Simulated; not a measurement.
Geometry optimisation: input, command and trajectory.

```yaml
crystal:
  lattice:
    - [1.5925883283, 6.4363691003, 7.4383330255]
    - [-6.3703533131, -1.8389626001, 7.4383330255]
    - [4.7777649849, -4.5974065002, 7.4383330255]
  atoms:
    - { symbol: Nb, position: [0.0767008403, 0.6920854557, 0.2305469942], spin: 0.143 }
    - { symbol: Mo, position: [0.9997777634, 0.9997777634, 0.9997777634] }
    - { symbol: Mo, position: [0.1536239172, 0.384393148, 0.4613162249] }
    - { symbol: Mo, position: [0.3074700711, 0.7690085326, 0.9228546865] }
    - { symbol: Mo, position: [0.384393148, 0.4613162249, 0.1536239172] }
    - { symbol: Mo, position: [0.5382393019, 0.8459316096, 0.6151623788] }
    - { symbol: Mo, position: [0.7690085326, 0.9228546865, 0.3074700711] }
    - { symbol: Mo, position: [0.2305469942, 0.0767008403, 0.6920854557] }
    - { symbol: Mo, position: [0.4613162249, 0.1536239172, 0.384393148] }
    - { symbol: Mo, position: [0.6151623788, 0.5382393019, 0.8459316096] }
    - { symbol: Mo, position: [0.6920854557, 0.2305469942, 0.0767008403] }
    - { symbol: Mo, position: [0.8459316096, 0.6151623788, 0.5382393019] }
    - { symbol: Mo, position: [0.9228546865, 0.3074700711, 0.7690085326] }
    - { symbol: S, position: [0.4800561517, 0.0954407671, 0.6339023056] }
    - { symbol: S, position: [0.4031330748, 0.4031330748, 0.4031330748] }
    - { symbol: S, position: [0.5569792286, 0.7877484594, 0.8646715363] }
    - { symbol: S, position: [0.7108253825, 0.172363844, 0.3262099979] }
    - { symbol: S, position: [0.7877484594, 0.8646715363, 0.5569792286] }
    - { symbol: S, position: [0.9415946133, 0.249286921, 0.0185176902] }
    - { symbol: S, position: [0.172363844, 0.3262099979, 0.7108253825] }
    - { symbol: S, position: [0.6339023056, 0.4800561517, 0.0954407671] }
    - { symbol: S, position: [0.8646715363, 0.5569792286, 0.7877484594] }
    - { symbol: S, position: [0.0185176902, 0.9415946133, 0.249286921], spin: 0.143 }
    - { symbol: S, position: [0.0954407671, 0.6339023056, 0.4800561517], spin: 0.143 }
    - { symbol: S, position: [0.249286921, 0.0185176902, 0.9415946133] }
    - { symbol: S, position: [0.3262099979, 0.7108253825, 0.172363844], spin: 0.143 }
    - { symbol: S, position: [0.3400132386, 0.955397854, 0.4938593925] }
    - { symbol: S, position: [0.2630901617, 0.2630901617, 0.2630901617] }
    - { symbol: S, position: [0.4169363155, 0.6477055463, 0.7246286232] }
    - { symbol: S, position: [0.5707824694, 0.0323209309, 0.1861670848] }
    - { symbol: S, position: [0.6477055463, 0.7246286232, 0.4169363155] }
    - { symbol: S, position: [0.8015517002, 0.1092440079, 0.8784747771] }
    - { symbol: S, position: [0.0323209309, 0.1861670848, 0.5707824694] }
    - { symbol: S, position: [0.4938593925, 0.3400132386, 0.955397854] }
    - { symbol: S, position: [0.7246286232, 0.4169363155, 0.6477055463] }
    - { symbol: S, position: [0.8784747771, 0.8015517002, 0.1092440079], spin: 0.143 }
    - { symbol: S, position: [0.955397854, 0.4938593925, 0.3400132386], spin: 0.143 }
    - { symbol: S, position: [0.1092440079, 0.8784747771, 0.8015517002] }
    - { symbol: S, position: [0.1861670848, 0.5707824694, 0.0323209309], spin: 0.143 }
  host:
    lattice:
      - [1.5925883283, 0.9194813, 7.4383330255]
      - [-1.5925883283, 0.9194813, 7.4383330255]
      - [0.0, -1.8389626001, 7.4383330255]
    atoms:
      - { symbol: Mo, position: [0.9997777634, 0.9997777634, 0.9997777634] }
      - { symbol: S, position: [0.4031330748, 0.4031330748, 0.4031330748] }
      - { symbol: S, position: [0.2630901617, 0.2630901617, 0.2630901617] }
basis:
  ecutwfc: 420
  xc_grid: 2
kpoints:
  mp_grid: { grid: [2, 2, 2], shift: [0.5, 0.5, 0.5] }
hamiltonian:
  xc: pbe
scf:
  occupations: { method: gaussian, width: 0.01 }
output:
  forces: true
  stress: false
  eigenvalues: true
  populations: true
  charged_corrections:
    defect_position: [0.07670084, 0.69208546, 0.23054699]
    epsilon: [[12.869, 0.0, 0.0], [0.0, 12.869, 0.0], [0.0, 0.0, 3.2679]]
magnetization:
  spin_polarized: true
relax:
  adjacent_minimum: "off"
  f_tol: 0.025
  max_steps: 45
```

```bash
dft run input.yaml --threads 4 --pin off --max-ram 10240MiB --backend cpu --events-out ev --progress --plain --runs-dir out
```

Computed with DFT PBE, scalar-relativistic, plane waves, PAW.

The cell holds a point defect: Nb on a Mo site (a), neutral.

Of 4 frames 4 are shown, positions in Å and forces in eV/Å; the SCF threshold varies from step to step.

```xyz
39
Lattice="1.5926 6.4364 7.4383 -6.3704 -1.8390 7.4383 4.7778 -4.5974 7.4383" Properties=species:S:1:pos:R:3:forces:R:3 pbc="T T T" step=1 free_energy_over_end_meV_per_atom=2.47
Nb   -3.1852   -1.8390    7.4334    0.0000    0.0000   -0.0006
Mo    0.0000    0.0000   22.3100   -0.2465   -0.0623    0.0005
Mo    0.0000   -1.8390    7.4334    0.2401   -0.0585   -0.0022
Mo    0.0000   -3.6779   14.8717   -0.0694    0.2372   -0.0022
Mo   -1.5926    0.9195    7.4334    0.0693    0.2446    0.0005
Mo   -1.5926   -0.9195   14.8717   -0.0057    0.1072   -0.0029
Mo   -3.1852    1.8390   14.8717   -0.1707   -0.1787   -0.0022
Mo    3.1852   -1.8390    7.4334    0.0957   -0.0487   -0.0029
Mo    1.5926    0.9195    7.4334   -0.0900   -0.0585   -0.0029
Mo    1.5926   -0.9195   14.8717    0.0164   -0.0281    0.0034
Mo    0.0000    3.6779    7.4334    0.0162    0.0282    0.0034
Mo    0.0000    1.8390   14.8717    0.1771   -0.1823    0.0005
Mo    3.1852    1.8390   14.8717   -0.0325   -0.0001    0.0034
S     3.1852    0.0000    8.9959    0.0000    0.0000   -0.0742
S     0.0000    0.0000    8.9959   -0.0020   -0.0020   -0.0934
S     0.0000   -1.8390   16.4342    0.0049    0.0100   -0.1024
S     1.5926    2.7584    8.9959   -0.0111   -0.0008   -0.1024
S    -1.5926    0.9195   16.4342   -0.0007    0.0028   -0.0934
S     0.0000    5.5169    8.9959   -0.0026   -0.0041   -0.0959
S     1.5926   -2.7584    8.9959    0.0062   -0.0093   -0.1024
S    -1.5926    2.7584    8.9959   -0.0022    0.0043   -0.0959
S     1.5926    0.9195   16.4342    0.0048   -0.0003   -0.0959
S    -4.7778   -2.7584    8.9959   -0.4238   -0.2451    0.2681
S    -1.5926   -2.7584    8.9959    0.4241   -0.2444    0.2681
S     4.7778   -2.7584    8.9959    0.0028   -0.0007   -0.0934
S    -3.1852    0.0000    8.9959   -0.0004    0.4895    0.2681
S    -3.1852   -1.8390   13.3092    0.0000    0.0000    0.0761
S     0.0000    0.0000    5.8709   -0.0022   -0.0030    0.0947
S     0.0000   -1.8390   13.3092    0.0041    0.0090    0.1027
S     1.5926    2.7584    5.8709   -0.0098   -0.0009    0.1027
S    -1.5926    0.9195   13.3092   -0.0015    0.0034    0.0947
S     4.7778    0.9195   13.3092   -0.0018   -0.0036    0.0948
S     1.5926   -2.7584    5.8709    0.0057   -0.0080    0.1027
S     3.1852   -1.8390   13.3092   -0.0022    0.0033    0.0948
S     1.5926    0.9195   13.3092    0.0040    0.0002    0.0948
S    -3.1852    3.6779   13.3092   -0.4236   -0.2450   -0.2677
S     0.0000    3.6779   13.3092    0.4240   -0.2443   -0.2677
S    -1.5926   -4.5974   13.3092    0.0037   -0.0004    0.0947
S    -3.1852    0.0000    5.8709   -0.0004    0.4893   -0.2677
39
Lattice="1.5926 6.4364 7.4383 -6.3704 -1.8390 7.4383 4.7778 -4.5974 7.4383" Properties=species:S:1:pos:R:3:forces:R:3 pbc="T T T" step=2 free_energy_over_end_meV_per_atom=1.50
Nb   -3.1852   -1.8390    7.4334    0.0000    0.0000    0.0015
Mo   -0.0513   -0.0128   22.3102    0.3852    0.0146    0.0001
Mo    0.0554   -1.8569    7.4332   -0.3663    0.0058    0.0000
Mo   -0.0121   -3.6209   14.8716    0.1782   -0.3201    0.0000
Mo   -1.5781    0.9703    7.4335   -0.1800   -0.3409    0.0001
Mo   -1.5997   -0.9012   14.8714    0.0642    0.0139    0.0000
Mo   -3.2285    1.7999   14.8716    0.1881    0.3143    0.0000
Mo    3.2046   -1.8419    7.4330   -0.0201   -0.0625    0.0000
Mo    1.5803    0.9041    7.4330   -0.0441    0.0486    0.0000
Mo    1.6000   -0.9126   14.8720    0.0167    0.0705   -0.0003
Mo   -0.0097    3.6809    7.4337   -0.0694   -0.0208   -0.0003
Mo    0.0368    1.8010   14.8718   -0.2052    0.3263    0.0001
Mo    3.1874    1.8291   14.8720    0.0527   -0.0497   -0.0003
S     3.1852    0.0000    8.9870    0.0000    0.0000    0.0966
S    -0.0079   -0.0089    8.9847    0.0520   -0.0050    0.0782
S    -0.0033   -1.7977   16.4357   -0.0758   -0.0491    0.0257
S     1.5585    2.7349    8.9974    0.0804   -0.0411    0.0257
S    -1.5963    0.9308   16.4230   -0.0303   -0.0426    0.0782
S    -0.0231    5.5026    9.0070    0.0245    0.0658   -0.0368
S     1.6300   -2.7762    8.9974   -0.0046    0.0902    0.0257
S    -1.5934    2.7856    9.0070    0.0448   -0.0541   -0.0368
S     1.6165    0.9066   16.4453   -0.0692   -0.0117   -0.0368
S    -4.8443   -2.7973    8.9937    0.1426    0.0807   -0.0230
S    -1.5257   -2.7966    8.9937   -0.1412    0.0832   -0.0230
S     4.7894   -2.7609    8.9847   -0.0217    0.0475    0.0782
S    -3.1855    0.0770    8.9937   -0.0015   -0.1638   -0.0230
S    -3.1852   -1.8390   13.3175    0.0000    0.0000   -0.0988
S    -0.0083   -0.0089    5.8819    0.0530   -0.0047   -0.0784
S    -0.0029   -1.7977   13.3076   -0.0758   -0.0491   -0.0264
S     1.5583    2.7353    5.8693    0.0805   -0.0411   -0.0264
S    -1.5962    0.9311   13.3203   -0.0306   -0.0436   -0.0784
S     4.7546    0.9052   13.2985    0.0239    0.0659    0.0378
S     1.6298   -2.7765    5.8693   -0.0046    0.0902   -0.0264
S     3.1844   -1.8118   13.2985    0.0451   -0.0536    0.0378
S     1.6165    0.9066   13.2985   -0.0690   -0.0122    0.0378
S    -3.2518    3.6392   13.3115    0.1424    0.0803    0.0234
S     0.0668    3.6396   13.3115   -0.1407    0.0832    0.0234
S    -1.5807   -4.6001   13.3203   -0.0224    0.0483   -0.0784
S    -3.1854    0.0770    5.8731   -0.0016   -0.1635    0.0234
39
Lattice="1.5926 6.4364 7.4383 -6.3704 -1.8390 7.4383 4.7778 -4.5974 7.4383" Properties=species:S:1:pos:R:3:forces:R:3 pbc="T T T" step=3 free_energy_over_end_meV_per_atom=0.01
Nb   -3.1852   -1.8390    7.4334    0.0000    0.0000    0.0001
Mo   -0.0208   -0.0058   22.3101    0.0159   -0.0136    0.0000
Mo    0.0258   -1.8512    7.4333   -0.0294    0.0144   -0.0001
Mo   -0.0023   -3.6495   14.8716    0.0022   -0.0327   -0.0001
Mo   -1.5872    0.9404    7.4335   -0.0197   -0.0070    0.0000
Mo   -1.5981   -0.9058   14.8714    0.0141    0.0131    0.0000
Mo   -3.2087    1.8228   14.8716    0.0272    0.0182   -0.0001
Mo    3.1998   -1.8410    7.4331    0.0043   -0.0188    0.0000
Mo    1.5835    0.9079    7.4331   -0.0184    0.0057    0.0000
Mo    1.5953   -0.9173   14.8720    0.0032    0.0230    0.0002
Mo   -0.0032    3.6791    7.4336   -0.0215   -0.0087    0.0002
Mo    0.0154    1.8239   14.8718    0.0038    0.0205    0.0000
Mo    3.1857    1.8356   14.8720    0.0183   -0.0142    0.0002
S     3.1852    0.0000    8.9913    0.0000    0.0000   -0.0009
S    -0.0048   -0.0085    8.9905    0.0133    0.0006   -0.0109
S    -0.0055   -1.8183   16.4325   -0.0095   -0.0014   -0.0189
S     1.5775    2.7434    8.9942    0.0060   -0.0075   -0.0189
S    -1.5975    0.9279   16.4288   -0.0061   -0.0118   -0.0109
S    -0.0093    5.5126    8.9970   -0.0057    0.0135   -0.0222
S     1.6132   -2.7640    8.9942    0.0035    0.0089   -0.0189
S    -1.5917    2.7686    8.9970    0.0145   -0.0018   -0.0222
S     1.6009    0.9136   16.4353   -0.0088   -0.0117   -0.0222
S    -4.8180   -2.7819    9.0028   -0.0097   -0.0022    0.0056
S    -1.5521   -2.7816    9.0028    0.0068   -0.0073    0.0056
S     4.7875   -2.7583    8.9905   -0.0072    0.0112   -0.0109
S    -3.1854    0.0466    9.0028    0.0030    0.0095    0.0056
S    -3.1852   -1.8390   13.3133    0.0000    0.0000    0.0005
S    -0.0050   -0.0085    5.8762    0.0133    0.0006    0.0109
S    -0.0052   -1.8184   13.3108   -0.0095   -0.0015    0.0187
S     1.5773    2.7436    5.8725    0.0061   -0.0074    0.0187
S    -1.5975    0.9281   13.3145   -0.0061   -0.0118    0.0109
S     4.7685    0.9152   13.3084   -0.0057    0.0135    0.0225
S     1.6130   -2.7642    5.8725    0.0034    0.0090    0.0187
S     3.1861   -1.8288   13.3084    0.0146   -0.0018    0.0225
S     1.6009    0.9136   13.3084   -0.0089   -0.0117    0.0225
S    -3.2254    3.6546   13.3023   -0.0097   -0.0022   -0.0057
S     0.0403    3.6547   13.3023    0.0068   -0.0073   -0.0057
S    -1.5827   -4.5975   13.3145   -0.0072    0.0112    0.0109
S    -3.1853    0.0465    5.8640    0.0030    0.0095   -0.0057
39
Lattice="1.5926 6.4364 7.4383 -6.3704 -1.8390 7.4383 4.7778 -4.5974 7.4383" Properties=species:S:1:pos:R:3:forces:R:3 pbc="T T T" step=4 free_energy_over_end_meV_per_atom=0.00
Nb   -3.1852   -1.8390    7.4334    0.0000    0.0000    0.0000
Mo   -0.0196   -0.0059   22.3101   -0.0013   -0.0072    0.0000
Mo    0.0236   -1.8503    7.4333   -0.0024    0.0043   -0.0001
Mo   -0.0019   -3.6518   14.8716   -0.0025   -0.0042   -0.0001
Mo   -1.5879    0.9394    7.4335   -0.0056    0.0047    0.0000
Mo   -1.5980   -0.9058   14.8714    0.0056    0.0042    0.0000
Mo   -3.2068    1.8242   14.8716    0.0049   -0.0001   -0.0001
Mo    3.1997   -1.8411    7.4331    0.0008   -0.0069    0.0000
Mo    1.5835    0.9080    7.4331   -0.0064    0.0027    0.0000
Mo    1.5953   -0.9176   14.8720    0.0002    0.0118    0.0001
Mo   -0.0030    3.6793    7.4336   -0.0104   -0.0057    0.0001
Mo    0.0149    1.8250   14.8718    0.0069    0.0025    0.0000
Mo    3.1855    1.8356   14.8720    0.0102   -0.0061    0.0001
S     3.1852    0.0000    8.9911    0.0000    0.0000    0.0011
S    -0.0044   -0.0081    8.9902    0.0052    0.0003   -0.0044
S    -0.0059   -1.8197   16.4312   -0.0030    0.0006   -0.0051
S     1.5789    2.7437    8.9929    0.0009   -0.0029   -0.0051
S    -1.5973    0.9274   16.4286   -0.0023   -0.0046   -0.0044
S    -0.0091    5.5136    8.9958   -0.0042    0.0052   -0.0060
S     1.6122   -2.7630    8.9929    0.0020    0.0022   -0.0051
S    -1.5908    2.7680    8.9958    0.0066    0.0010   -0.0060
S     1.6000    0.9132   16.4342   -0.0024   -0.0062   -0.0060
S    -4.8178   -2.7815    9.0038   -0.0038   -0.0015    0.0000
S    -1.5526   -2.7816    9.0038    0.0031   -0.0025    0.0000
S     4.7870   -2.7583    8.9902   -0.0028    0.0043   -0.0044
S    -3.1851    0.0462    9.0038    0.0006    0.0040    0.0000
S    -3.1852   -1.8390   13.3134    0.0000    0.0000   -0.0013
S    -0.0047   -0.0081    5.8764    0.0051    0.0003    0.0045
S    -0.0056   -1.8197   13.3121   -0.0029    0.0006    0.0050
S     1.5787    2.7440    5.8738    0.0009   -0.0028    0.0050
S    -1.5973    0.9276   13.3147   -0.0023   -0.0046    0.0045
S     4.7686    0.9162   13.3096   -0.0042    0.0052    0.0062
S     1.6120   -2.7632    5.8738    0.0020    0.0022    0.0050
S     3.1869   -1.8294   13.3096    0.0066    0.0010    0.0062
S     1.6000    0.9131   13.3096   -0.0024   -0.0062    0.0062
S    -3.2252    3.6550   13.3013   -0.0038   -0.0015   -0.0001
S     0.0399    3.6547   13.3013    0.0031   -0.0025   -0.0001
S    -1.5832   -4.5974   13.3147   -0.0028    0.0043    0.0045
S    -3.1850    0.0461    5.8630    0.0006    0.0040   -0.0001
```

It took 7.8 min on 4 threads of Arm Neoverse V1, on a shared host, peak memory 3.4 GiB.